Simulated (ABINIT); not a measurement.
An input for ABINIT 10.8.3 (patched build) (CdTe):

run.abi

```
pp_dirpath "./"
pseudos "Te.upf, Cd.upf"

acell 3*1.0 Angstrom
rprim
     4.6332671542     0.0000000000     0.0000000000
    -2.3166335771     4.0125270580     0.0000000000
     0.0000000000     0.0000000000     7.6024321800
ntypat 2
znucl 52 48
natom 4
typat 1 1 2 2
xred
     0.6666666667     0.3333333333     0.8746354400
     0.6666666667     0.3333333333     0.8746354400
     0.6666666667     0.3333333333     0.5003645600
     0.3333333333     0.6666666667     0.0003645600

ecut 53.0

kptopt 1
ngkpt 5 5 3
nshiftk 1
shiftk 0.0 0.0 0.0

ixc 11

nband 44
occopt 3
tsmear 0.05 eV

nstep 60
tolvrs 1.0e-10

iomode 3
prtwf 0
prtden 0
prteig 0
prtebands 0
```

Potentials or basis: PseudoDojo NC SR PBE v0.4.1 standard.

Run with:

```bash
$ abinit run.abi > log 2>&1
```

Does this run start?

The run stopped without a result. It printed:

run.abo:

```text
.Version 10.8.3 of ABINIT
--- !ERROR
message: |
    According to the symmetry finder, the unit cell is
    NOT primitive. The multiplicity is 2 .
    The use of non-primitive unit cells is allowed
    only when the current chkprim is 0.
    Action: either change your unit cell (rprim or angdeg),
    or set chkprim to 0.
...
```

Time and hardware: the PBE single point behind this (4 atoms in its input) lasted 0.19 s of wall time on one thread of Intel Xeon 6975P-C (Granite Rapids). The host was shared, so the time is rough.
